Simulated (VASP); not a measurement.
**HgO under changes of volume**

One of the cells (16.999 Å³/atom); the others are scaled copies at fixed shape and fractional positions:

```
Hg O
1.0
     3.63893    0.00000    0.00000
    -1.81946    3.15140    0.00000
     0.00000    0.00000    8.89388
Hg O
3 3
Cartesian
  2.7646 0.0000 7.4116
  -1.3823 2.3942 1.4823
  0.4372 0.7572 4.4469
  1.6717 0.0000 2.9646
  -0.8358 1.4477 5.9293
  0.9836 1.7037 0.0000
```

The cell comes from a database or a generator and needn't be the stable form of this composition.

```yaml
Program: VASP 6.6.1
Functional: PBE
Potentials_or_basis: VASP PAW PBE potentials, release 64 (Hg, O)
Cutoff: 520 eV
k_mesh: 9 × 9 × 3
Occupations: fermi-dirac, width 0.05 eV
Spin: no spin polarisation
```

| volume (Å³/atom) | energy over the lowest point (meV/atom) | pressure (GPa) | gap on the mesh (eV) | largest force (eV/Å) |
| --- | --- | --- | --- | --- |
| 15.666 | ? | ? | ? | ? |
| 15.999 | 36.36 | 8.9 | 1.38 | 0.574 |
| 16.332 | 20.15 | 6.3 | 1.32 | 0.356 |
| 16.999 | 2.49 | 2.0 | 1.20 | 0.027 |
| 17.332 | 0.00 | 0.1 | 1.15 | 0.195 |
| 17.665 | 1.09 | -1.5 | 1.10 | 0.350 |

Question: What does the run at 15.666 Å³/atom give?

Answer: Energy over the lowest point 58.32 meV/atom; pressure 11.9 GPa; gap on the mesh 1.45 eV; largest force 0.810 eV/Å.

Worked out: A Birch-Murnaghan fit of order 3 (a polynomial in V^(-2/3)) to the other rows has its minimum at 17.39 Å³/atom with B0 = V·E''(V) = 88 GPa and B' = 5.2 at fixed shape and positions, which overstates the stiffness. It gives 58.33 meV/atom at 15.666 Å³/atom, against the run's 58.32, and -dE/dV = 12.1 GPa, against 11.9. A straight line through the other rows of the gap, of slope -2.84 eV per unit of ln V, extrapolates to 1.44 eV, against the run's 1.45.

Energies are extrapolated to zero smearing.

Caveats: spin-orbit coupling is left out, which moves the levels of the heavy elements; an odd mesh through Γ misses points on the zone boundary, where band edges often lie.

Time and hardware: 6 timed runs behind this (PBE equation of state; inputs of 6 atoms) needed 64 to 76 s of wall time each (median 73 s), on one MPI rank of Intel Xeon Platinum 8559C (Emerald Rapids). Launch command: `mpirun -np 1 vasp_std > vasp.out`. The hosts were shared, so the times are rough.
